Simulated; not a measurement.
**InP: clamped-ion strain scan**

Theory: DFT PBE, scalar-relativistic, plane waves, PAW. Cutoff 420 eV, Γ-centred 10×10×10 k-points, Gaussian smearing of 0.05 eV. No spin polarisation. Energies are free energies at this smearing, counted from the undisturbed cell; pressure is positive in compression.

Zero of the scan (relaxed at this level):

```
CELL_PARAMETERS angstrom
0.00000 2.98003 2.98003
2.98003 0.00000 2.98003
2.98003 2.98003 0.00000
ATOMIC_POSITIONS crystal
In 0.00000 0.00000 0.00000
P 0.75000 0.75000 0.75000
```

The cell is strained by ε times the Voigt pattern (0, 0, 0, 0, 0, 1) (xx, yy, zz, yz, xz, xy; engineering shear) with fractional coordinates fixed.

| ε | ΔE (meV/atom) | stress summed along the pattern (GPa, tension positive) | pressure (GPa) | gap on the mesh (eV) |
| --- | --- | --- | --- | --- |
| -0.1500 | 115.9 | -9.40 | 2.1 | 0.10 |
| -0.0750 | ? | -4.60 | ? | 0.32 |
| 0.0000 | 0.0 | 0.00 | 0.0 | 0.44 |
| 0.0187 | 1.8 | 1.14 | 0.0 | 0.42 |
| 0.0375 | 7.1 | 2.29 | 0.1 | 0.39 |
| 0.0562 | ? | 3.44 | ? | 0.35 |
| 0.0937 | 44.6 | 5.77 | 0.8 | 0.27 |
| 0.1125 | 64.5 | 6.97 | 1.2 | 0.22 |
| 0.1312 | 88.2 | 8.17 | 1.6 | 0.16 |

By symmetry 0.1500 repeats -0.1500, -0.1125 repeats 0.1125, 0.0750 repeats -0.0750, -0.0375 repeats 0.0375 in energy; the slope of the energy along the path changes sign there.

(1) Give the withheld values.

Results:

(1) ΔE (meV/atom) at ε = -0.0750: 28.5; pressure (GPa) at ε = -0.0750: 0.5; ΔE (meV/atom) at ε = 0.0562: 15.9; pressure (GPa) at ε = 0.0562: 0.3.

Timing: 9 of the runs behind this (PBE single point; inputs of 2 atoms) needed 2.6 to 5.6 s of wall time each (median 5.2 s), on 1 to 2 threads of Arm Neoverse V1 or Intel Xeon 6975P-C (Granite Rapids). Launch command of the longest: `dft run input.yaml --threads 1 --pin off --max-ram 2560MiB --backend cpu --events-out ev --progress --plain --runs-dir out`. The hosts were shared, and the program was a development build.
